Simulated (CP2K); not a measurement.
AlAs:

```xyz
2
Lattice="4.0028 0.0000 0.0000 2.0014 3.4665 0.0000 2.0014 1.1555 3.2683" Properties=species:S:1:pos:R:3 pbc="T T T"
As    6.0042    3.4665    2.4512
Al    0.0000    0.0000    0.0000
```

Program: CP2K 2026.2. Alike in all runs: task atomic charges; potentials or basis POTENTIAL_UZH As GTH-PBE-q5, Al GTH-PBE-q3; TZVP-MOLOPT-PBE-GTH basis; no spin polarisation; cell as given; k mesh 8 × 8 × 8; smearing fermi-dirac 0.05 eV.

Question: Order these runs on this cell by their band gap on the k mesh, lowest first.
A. level LDA
B. level HLE16
C. level PBE
D. level OLYP
E. level MS2

Answer: A (1.27 eV), C (1.47 eV), D (1.75 eV), E (2.01 eV), B (2.40 eV).

Caveats: the basis of atomic orbitals isn't converged, which shifts pressures, moduli and gaps; the potentials were made for a functional far from this one (some runs).

A k mesh can miss the band edges.

Cost: 5 timed runs behind this (inputs of 2 atoms) took 31 to 78 s of wall time each (median 40 s), on one thread of Arm Neoverse V1. Launch command: `OMP_NUM_THREADS=1 cp2k.psmp -i alas_charges.inp -o alas_charges.out`. The hosts were shared with other jobs, which can slow a run.
